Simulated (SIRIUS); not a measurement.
# GeS2 under changes of volume

One of the cells (23.067 Å³/atom); the others are scaled copies at fixed shape and fractional positions:

```
Ge S
1.0
     3.48735    0.00000    0.00000
     0.00000    3.48735    0.00000
     0.00000    0.00000   11.38043
Ge S
2 4
Direct
  0.50000 0.50000 0.00000
  0.00000 0.00000 0.50000
  0.50000 0.00000 0.12346
  0.50000 0.00000 0.62346
  0.00000 0.50000 0.37654
  0.00000 0.50000 0.87654
```

Measurements of this composition are mostly on another form, of space group No. 14.

- Program: SIRIUS 7.12.0
- Functional: LDA
- Potentials or basis: all-electron FP-LAPW
- Cutoff: 222 eV
- Basis: apw+lo standard
- k mesh: 6 × 6 × 2
- Occupations: fermi-dirac, width 0.05 eV
- Spin: no spin polarisation

| volume (Å³/atom) | energy over the lowest point (meV/atom) | gap on the mesh (eV) |
| --- | --- | --- |
| 21.683 | ? | ? |
| 22.145 | 0.97 | 1.09 |
| 22.606 | 0.00 | 0.99 |
| 23.067 | 3.55 | 0.90 |
| 23.529 | 10.84 | 0.82 |
| 23.990 | 21.78 | 0.74 |
| 24.451 | 35.45 | 0.66 |

Q: What does the run at 21.683 Å³/atom give?

A: Energy over the lowest point 6.52 meV/atom; gap on the mesh 1.19 eV.

Worked out: A Birch-Murnaghan fit of order 3 (a polynomial in V^(-2/3)) to the other rows has its minimum at 22.47 Å³/atom with B0 = V·E''(V) = 79 GPa and B' = 5.6 at fixed shape and positions, which overstates the stiffness. It gives 7.08 meV/atom at 21.683 Å³/atom, against the run's 6.52. A straight line through the other rows of the gap, of slope -4.3 eV per unit of ln V, extrapolates to 1.17 eV, against the run's 1.19.

Energies are extrapolated to zero smearing.

A mesh can miss the band edges. Spin-orbit coupling on Ge is left out.

Cost: 7 timed runs behind this (LDA equation of state; inputs of 6 atoms) took 2.8 to 4.1 min of wall time each (median 3.3 min), on 2 threads of Intel Xeon 6975P-C (Granite Rapids). The hosts were shared with other jobs.
